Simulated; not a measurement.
Theory: DFT PBE, scalar-relativistic, plane waves, PAW. All cells share a 420 eV cutoff and Γ-centred k meshes spaced at most about 0.3 Å⁻¹ (2π included). Spin is collinear.

All energies are static (0 K, no zero-point motion).

Compare these two cells of GdOF, each relaxed at this level.

1. (opposed moments near 6.8 μB on the magnetic atoms; signs in the order of the file + − 0 0 0 0)

```
CELL_PARAMETERS angstrom
1.94386 1.12229 6.49089
-1.94386 1.12229 6.49089
0.00000 -2.24457 6.49089
ATOMIC_POSITIONS crystal
Gd 0.75927 0.75927 0.75927
Gd 0.24073 0.24073 0.24073
O 0.87755 0.87755 0.87755
O 0.12245 0.12245 0.12245
F 0.62945 0.62945 0.62945
F 0.37055 0.37055 0.37055
```

2. (parallel moments up to 6.8 μB)

```
CELL_PARAMETERS angstrom
3.49089 0.00000 0.00000
0.00000 3.49089 0.00000
0.00000 0.00000 6.18644
ATOMIC_POSITIONS crystal
Gd 0.50000 0.00000 0.26954
Gd 0.00000 0.50000 0.73046
O 0.50000 0.00000 0.63714
O 0.00000 0.50000 0.36286
F 0.00000 0.00000 0.00000
F 0.50000 0.50000 0.00000
```

Question: Which form is favoured at zero pressure, and by what margin per atom?

Answer: Cell 1 is lower, by 140 meV/atom. Cell 1 has O and F ordered on fluorite sites, space group R-3m (No. 166), 14.2 Å³/atom and a gap of 3.48 eV on its mesh; cell 2 has space group P4/nmm (No. 129), 12.6 Å³/atom and a gap of 2.40 eV. Counting F or O atoms around Gd (for each partner element, those within 1.25 times its shortest distance or 1.15 times the sum of covalent radii, where it is the nearest in units of that sum or under 1.3), cell 1 has Gd 8 and cell 2 has Gd 9. Their magnetic states differ too, which can make part of the margin. The lower one is the more open, so pressure narrows the difference. In cell 1, Gd is surrounded by 4 O at 2.30–2.32 Å and 4 F at 2.49–2.53 Å; O is surrounded by 4 Gd at 2.30–2.32 Å, 3 F at 2.79 Å and 3 O at 2.83 Å; around F lie 4 Gd at 2.49–2.53 Å, 3 F at 2.67 Å and 3 O at 2.79 Å. In cell 2, Gd is surrounded by 1 O at 2.27 Å, 4 F at 2.41 Å and 4 O at 2.54 Å; O has 1 Gd at 2.27 Å, 4 Gd at 2.54 Å, 4 F at 2.84 Å and 4 O at 3.00 Å; F has 4 Gd at 2.41 Å, 4 F at 2.47 Å and 4 O at 2.84 Å. Origin: cell 1, reached from a Materials Project cell; cell 2, invented.

Kohn–Sham gaps at this level usually fall short of measured ones. The 4f shell of Gd is treated without a Hubbard U, which places its levels poorly. Another magnetic order may lie lower. Cells relaxed within their symmetry can be saddle points.
